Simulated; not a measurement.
# CaH2O2 (Portlandite): properties at the relaxed cell

One table from this session's results is given with a row withheld; the runs are named, their logs left out.

Computed with an electronic-structure code (DFT PBE+D3(BJ), scalar-relativistic, plane waves, PAW, unless a step's input says otherwise).

2 further runs of the same task are left out: 2 set aside as unsound or not needed.

## The structure to begin with

The structure is trigonal, space group P-3m1 (No. 164). The conventional cell has a = 3.586 Å, b = 3.586 Å, c = 4.778 Å, α = 90.00°, β = 90.00°, γ = 120.00°. Around Ca (site symmetry -3m) lie 6 O at 2.37 Å. H (site symmetry 3m) is surrounded by 1 O at 0.97 Å. Around O (site symmetry 3m) lie 1 H at 0.97 Å.

Structure file:

```xyz
5
Lattice="3.5861 0.0000 0.0000 -1.7931 3.1057 0.0000 0.0000 0.0000 4.7782" Properties=species:S:1:pos:R:3 pbc="T T T"
Ca    0.0000    0.0000    0.0000
H     0.0000    2.0705    2.6629
H     1.7931    1.0352    2.1153
O     0.0000    2.0705    3.6337
O     1.7931    1.0352    1.1445
```

It is the result of an earlier relaxation at this level (volume 10.64 Å³/atom; gap on the mesh: 4.33 eV).

The first run:

File input.yaml:

```yaml
crystal:
  lattice:
    - [3.5499144972, 0.0, 0.0]
    - [-1.7749572486, 3.0743161358, 0.0]
    - [0.0, 0.0, 4.729952555]
  atoms:
    - { symbol: Ca, position: [0.0, 0.0, 0.0] }
    - { symbol: H, position: [0.3333333333, 0.6666666667, 0.5572947451] }
    - { symbol: H, position: [0.6666666667, 0.3333333333, 0.4427052549] }
    - { symbol: O, position: [0.3333333333, 0.6666666667, 0.7604655833] }
    - { symbol: O, position: [0.6666666667, 0.3333333333, 0.2395344167] }
basis:
  ecutwfc: 420
kpoints:
  mp_grid: { grid: [9, 9, 6] }
hamiltonian:
  xc: pbe
  dispersion: d3bj
scf:
  occupations: { method: gaussian, width: 0.02 }
output:
  forces: true
  stress: true
  eigenvalues: true
  write_density: true
  write_potential: true
  elf: true
  volumetric_format: npy
relax:
  adjacent_minimum: "off"
  f_tol: 0.01
  max_steps: 30
  cell: { stress_tol: 0.1, fix: [volume] }
```

On the command line:

```bash
dft run input.yaml --threads 1 --pin off --max-ram 2560MiB --backend cpu --events-out ev --progress --plain --runs-dir out
```

Steps of the session up to this table: Volume × 0.97; Volume × 1.03; The cell scaled to 0.94 of its volume; The cell scaled to 1.06 of its volume; Point at V/V0 = 0.91; Volume × 1.10; The cell scaled to 0.88 of its volume.

One of the session's tables, all rows but one given; the rest of the session is left out.

It belongs to the step «Energy against volume». 

```
volume (Å³/atom)  energy above the lowest point (meV/atom)  pressure (GPa)  gap on the mesh (eV)
           9.366                                      24.0            7.08                  4.85
           9.686                                      12.3            4.71                  4.71
          10.005                                         ?               ?                     ?
          10.324                                       1.1            1.21                  4.44
          10.643                                       0.0            0.01                  4.33
          10.963                                       1.0           -0.95                  4.22
          11.282                                       3.6           -1.66                  4.12
          11.708                                       9.0           -2.29                  3.99
```

Estimate the missing values for volume (Å³/atom) = 10.005.

Worked estimate for «energy above the lowest point (meV/atom)». A straight line through the neighbours (9.686, 12.3) and (10.324, 1.1) gives 12.3 + (1.1 − 12.3) × (10.005 − 9.686) / (10.324 − 9.686) = 6.7; a parabola fitted to 4 rows on both sides gives 4.9.

As computed: energy above the lowest point (meV/atom): 5.0; pressure (GPa): 2.79; gap on the mesh (eV): 4.57. In «energy above the lowest point (meV/atom)» the line misses by +1.7 and the parabola by -0.1.

Timing: 7 of the runs behind this (PBE+D3(BJ) fixed-volume relaxation; inputs of 5 atoms) needed 28 to 45 s of wall time each (median 32 s), on one thread of AMD EPYC (Zen 3). The hosts were shared with other jobs. The program was a development build.
